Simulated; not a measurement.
# Ag (Fm-3m): further runs, part 3 of 3

The steps go on from the part before.

## 5. Single point, revPBE+D3(BJ), spin-orbit coupling, no magnetisation, 16.03 Å³/atom (volume scaled by 0.94)

File input.yaml:

```yaml
crystal:
  lattice:
    - [0.0, 2.0010495236, 2.0010495236]
    - [2.0010495236, 0.0, 2.0010495236]
    - [2.0010495236, 2.0010495236, 0.0]
  atoms:
    - { symbol: Ag, position: [0.0, 0.0, 0.0] }
kpoints:
  mp_grid: { grid: [8, 8, 8] }
scf:
  occupations: { method: fermi_dirac, width: 0.01 }
hamiltonian:
  xc: revpbe
  dispersion: d3bj
  pseudopotentials: { kind: all_electron, lapw: { basis_error: 0.0005 } }
magnetization:
  noncollinear: true
  spin_orbit: true
output:
  forces: true
  stress: true
  eigenvalues: true
```

Potentials or basis: all-electron LAPW, relativistic spinors.

On the command line:

```bash
$ dft run input.yaml --threads 1 --pin off --max-ram 2560MiB --backend cpu --events-out ev --progress --plain --runs-dir out
```

It took 39 s on 1 thread of Intel Xeon Platinum 8375C at 2.90GHz (Ice Lake), shared host; peak memory 0.43 GiB.

The run converged. Its results:

```
Free energy            : -144695.9871 eV
Pressure               : 4.6 GPa
Band gap on the k mesh : none (metal or under the smearing width)
```

Caveat: the k mesh is thin for a metal, which can move the energy by tens of meV per atom; pairwise dispersion overbinds metals, which lowers pressure and volume.

## 6. Single point, revPBE+D3(BJ), spin-orbit coupling, no magnetisation, 16.37 Å³/atom (volume scaled by 0.96)

input.yaml, as its differences from that of step 5:

```diff
@@ -2,5 +2,5 @@
   lattice:
-    - [0.0, 2.0010495236, 2.0010495236]
-    - [2.0010495236, 0.0, 2.0010495236]
-    - [2.0010495236, 2.0010495236, 0.0]
+    - [0.0, 2.0151418859, 2.0151418859]
+    - [2.0151418859, 0.0, 2.0151418859]
+    - [2.0151418859, 2.0151418859, 0.0]
   atoms:
```

Potentials or basis: all-electron LAPW, relativistic spinors.

On the command line:

```bash
$ dft run input.yaml --threads 1 --pin off --max-ram 2560MiB --backend cpu --events-out ev --progress --plain --runs-dir out
```

Run time: 39 s. Hardware: 1 thread of Intel Xeon Platinum 8375C at 2.90GHz (Ice Lake), shared host; peak memory 0.4 GiB.

Results (log left out):

- Free energy: -144695.9937 eV
- Pressure: 1.7 GPa
- Band gap on the k mesh: none (metal or under the smearing width)

Caveat: the k mesh is thin for a metal, which can move the energy by tens of meV per atom; pairwise dispersion overbinds metals, which lowers pressure and volume.

## 7. Single point, revPBE+D3(BJ), spin-orbit coupling, no magnetisation, 16.71 Å³/atom (volume scaled by 0.98)

input.yaml, as its differences from that of step 6:

```diff
@@ -2,5 +2,5 @@
   lattice:
-    - [0.0, 2.0151418859, 2.0151418859]
-    - [2.0151418859, 0.0, 2.0151418859]
-    - [2.0151418859, 2.0151418859, 0.0]
+    - [0.0, 2.0290398554, 2.0290398554]
+    - [2.0290398554, 0.0, 2.0290398554]
+    - [2.0290398554, 2.0290398554, 0.0]
   atoms:
```

On the command line:

```bash
$ dft run input.yaml --threads 1 --pin off --max-ram 2560MiB --backend cpu --events-out ev --progress --plain --runs-dir out
```

It took 38 s on 1 thread of Intel Xeon Platinum 8375C at 2.90GHz (Ice Lake), shared host; peak memory 0.4 GiB.

Results (log left out):

```yaml
Free_energy: -144695.9947 eV
Pressure: -0.7 GPa
Band_gap_on_the_k_mesh: none (metal or under the smearing width)
```

Caveat: the k mesh is thin for a metal, which can move the energy by tens of meV per atom; pairwise dispersion overbinds metals, which lowers pressure and volume.

## 8. Single point, revPBE+D3(BJ), spin-orbit coupling, no magnetisation, 17.05 Å³/atom

input.yaml, as its differences from that of step 7:

```diff
@@ -2,5 +2,5 @@
   lattice:
-    - [0.0, 2.0290398554, 2.0290398554]
-    - [2.0290398554, 0.0, 2.0290398554]
-    - [2.0290398554, 2.0290398554, 0.0]
+    - [0.0, 2.04275, 2.04275]
+    - [2.04275, 0.0, 2.04275]
+    - [2.04275, 2.04275, 0.0]
   atoms:
```

On the command line:

```bash
$ dft run input.yaml --threads 1 --pin off --max-ram 2560MiB --backend cpu --events-out ev --progress --plain --runs-dir out
```

It took 39 s on 1 thread of Intel Xeon Platinum 8375C at 2.90GHz (Ice Lake), shared host; peak memory 0.4 GiB.

The run converged. Its results:

| Item | Value |
| --- | --- |
| Free energy | -144695.9908 eV |
| Pressure | -2.9 GPa |
| Band gap on the k mesh | none (metal or under the smearing width) |

Caveat: the k mesh is thin for a metal, which can move the energy by tens of meV per atom; pairwise dispersion overbinds metals, which lowers pressure and volume.

## 9. Single point, revPBE+D3(BJ), spin-orbit coupling, no magnetisation, 17.39 Å³/atom (volume scaled by 1.02)

input.yaml, as its differences from that of step 8:

```diff
@@ -2,5 +2,5 @@
   lattice:
-    - [0.0, 2.04275, 2.04275]
-    - [2.04275, 0.0, 2.04275]
-    - [2.04275, 2.04275, 0.0]
+    - [0.0, 2.05627854, 2.05627854]
+    - [2.05627854, 0.0, 2.05627854]
+    - [2.05627854, 2.05627854, 0.0]
   atoms:
```

Potentials or basis: all-electron LAPW, relativistic spinors.

On the command line:

```bash
$ dft run input.yaml --threads 1 --pin off --max-ram 2560MiB --backend cpu --events-out ev --progress --plain --runs-dir out
```

Wall time 32 s (1 thread of Intel Xeon Platinum 8375C at 2.90GHz (Ice Lake), shared host); peak memory 0.39 GiB.

It converged, with:

```yaml
Free_energy: -144695.9826 eV
Pressure: -4.7 GPa
Band_gap_on_the_k_mesh: none (metal or under the smearing width)
```

Caveat: the k mesh is thin for a metal, which can move the energy by tens of meV per atom; pairwise dispersion overbinds metals, which lowers pressure and volume.

## 10. Single point, revPBE+D3(BJ), spin-orbit coupling, no magnetisation, 17.73 Å³/atom (volume scaled by 1.04)

input.yaml, as its differences from that of step 9:

```diff
@@ -2,5 +2,5 @@
   lattice:
-    - [0.0, 2.05627854, 2.05627854]
-    - [2.05627854, 0.0, 2.05627854]
-    - [2.05627854, 2.05627854, 0.0]
+    - [0.0, 2.0696313722, 2.0696313722]
+    - [2.0696313722, 0.0, 2.0696313722]
+    - [2.0696313722, 2.0696313722, 0.0]
   atoms:
```

On the command line:

```bash
$ dft run input.yaml --threads 1 --pin off --max-ram 2560MiB --backend cpu --events-out ev --progress --plain --runs-dir out
```

It took 42 s on 1 thread of Intel Xeon Platinum 8375C at 2.90GHz (Ice Lake), shared host; peak memory 0.4 GiB.

It converged, with:

```yaml
Free_energy: -144695.9707 eV
Pressure: -6.4 GPa
Band_gap_on_the_k_mesh: none (metal or under the smearing width)
```

Caveat: the k mesh is thin for a metal, which can move the energy by tens of meV per atom; pairwise dispersion overbinds metals, which lowers pressure and volume.

## 11. Single point, revPBE+D3(BJ), spin-orbit coupling, no magnetisation, 18.07 Å³/atom (volume scaled by 1.06)

input.yaml, as its differences from that of step 10:

```diff
@@ -2,5 +2,5 @@
   lattice:
-    - [0.0, 2.0696313722, 2.0696313722]
-    - [2.0696313722, 0.0, 2.0696313722]
-    - [2.0696313722, 2.0696313722, 0.0]
+    - [0.0, 2.082814093, 2.082814093]
+    - [2.082814093, 0.0, 2.082814093]
+    - [2.082814093, 2.082814093, 0.0]
   atoms:
```

On the command line:

```bash
$ dft run input.yaml --threads 1 --pin off --max-ram 2560MiB --backend cpu --events-out ev --progress --plain --runs-dir out
```

Wall time 22 s (1 thread of Intel Xeon Platinum 8375C at 2.90GHz (Ice Lake), shared host); peak memory 0.4 GiB.

Results (log left out):

```yaml
Free_energy: -144695.9559 eV
Pressure: -7.5 GPa
Band_gap_on_the_k_mesh: none (metal or under the smearing width)
```

Caveat: the k mesh is thin for a metal, which can move the energy by tens of meV per atom; pairwise dispersion overbinds metals, which lowers pressure and volume.

## 12. Equation of state, revPBE+D3(BJ), spin-orbit coupling, no magnetisation

Potentials or basis: all-electron LAPW, relativistic spinors.

This step only gathers the single runs of the series.

Results:

| Property | Result |
| --- | --- |
| Equilibrium volume | 16.60 Å³/atom |
| Bulk modulus | 117 GPa |
| Pressure derivative of the bulk modulus | 6.1 (rough: it moves with the points fitted) |

Energy against volume, from the lowest point:
```csv
volume (Å³/atom),energy (meV/atom)
16.025,7.60
16.366,0.99
16.707,0.00
17.048,3.91
17.389,12.08
17.730,23.95
18.071,38.83
```

## 13. The runs side by side

| task | level | potentials or basis | spin | U | fixed moment (μB) | cell | k mesh | cutoff (eV) | smearing | start of the occupations | double counting | hubbard projectors | scf lower state search | scf mixing algorithm | basis error allowed | other keys | gap on the mesh (eV) | pressure (GPa) |
| --- | --- | --- | --- | --- | --- | --- | --- | --- | --- | --- | --- | --- | --- | --- | --- | --- | --- | --- |
| elastic constants | r2SCAN+U | all-electron LAPW, scalar-relativistic | off | Ag d U = 7 eV | - | as given | 14 × 14 × 14 | 260 | methfessel-paxton 0.15 eV | auto | amf | ortho-atomic | - | - | 0.001 eV/atom | basis.ecutwfc = 260 | none | 1.5 |
| band structure | revPBE-LDA | all-electron PAW datasets made for the crystal | collinear, ferromagnetic start | - | 1.0 | cell squeezed | 11 × 11 × 11 | 280 | gaussian 0.1 eV | - | - | - | off | anderson | - | scf.lower_state_search = off; scf.mixing.algorithm = anderson; … | - | 92.6 |
| band structure | BLYP | all-electron LAPW, scalar-relativistic | non-collinear, ferromagnetic start | - | - | cell strained at random at fixed volume | 8 × 8 × 8 | 251 | gaussian 0.1 eV | - | - | - | - | - | 0.001 eV/atom | - | none | 12.9 |
| equation of state | revPBE+D3(BJ) | all-electron LAPW, relativistic spinors | SOC, no magnetisation | - | - | as given | 8 × 8 × 8 | - | fermi-dirac 0.01 eV | - | - | - | - | - | 0.0005 eV/atom | - | - | - |

Caveats: a metal's response needs a denser mesh (some runs); U is the effective U less J, on atomic orbitals that reach past the spheres (some runs); elastic constants of metals need much finer meshes, so these are rough (some runs); U without spin polarisation on a metal has little footing (some runs); the U is typed as a test and isn't derived for this compound (some runs); the total moment is fixed, so each spin has its own Fermi level (some runs); the k mesh is thin for a metal, which can move the energy by tens of meV per atom (some runs).

Compare energies only between runs with the same functional and basis.
